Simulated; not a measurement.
## AlNi under changes of volume

One of the cells (11.956 Å³/atom); the others are scaled copies at fixed shape and fractional positions:

```
Ni Al
1.0
     2.88100    0.00000    0.00000
     0.00000    2.88100    0.00000
     0.00000    0.00000    2.88100
Ni Al
1 1
Direct
  0.50000 0.50000 0.50000
  0.00000 0.00000 0.00000
```

```yaml
Program: an electronic-structure code
Functional: r2SCAN
Potentials_or_basis: all-electron LAPW, scalar-relativistic
Cutoff: 255 eV (chosen from the basis error)
Basis_error_allowed: 0.001 eV/atom
k_mesh: 9 × 9 × 9
Occupations: fermi-dirac, width 0.05 eV
Spin: collinear spin, ferromagnetic start
Starting_moments: "[1.0, 0.0] μB"
```

```csv
volume (Å³/atom),energy over the lowest point (meV/atom),pressure (GPa)
11.239,12.45,8.4
11.478,3.21,4.1
11.717,0.00,0.3
11.956,2.21,-3.1
12.196,9.28,-6.2
12.435,20.71,-9.0
12.674,?,?
```

What does the run at 12.674 Å³/atom give?

Energy over the lowest point 36.07 meV/atom; pressure -11.5 GPa.

Worked out: A Birch-Murnaghan fit of order 3 (a polynomial in V^(-2/3)) to the other rows has its minimum at 11.74 Å³/atom with B0 = V·E''(V) = 176 GPa and B' = 4.3. It gives 36.03 meV/atom at 12.674 Å³/atom, against the run's 36.07, and -dE/dV = -11.5 GPa, against -11.5.

Energies are extrapolated to zero smearing.

Caveats: the starting moments weren't kept.

Cost: 7 timed runs behind this (r2SCAN single point; inputs of 2 atoms) took 19 to 20 s of wall time each (median 19 s), on 2 threads of Arm Neoverse V1. Launch command: `dft run input.yaml --threads 2 --pin off --max-ram 6144MiB --backend cpu --events-out ev --progress --plain --runs-dir out`. The hosts were shared with other jobs. The program was a development build.
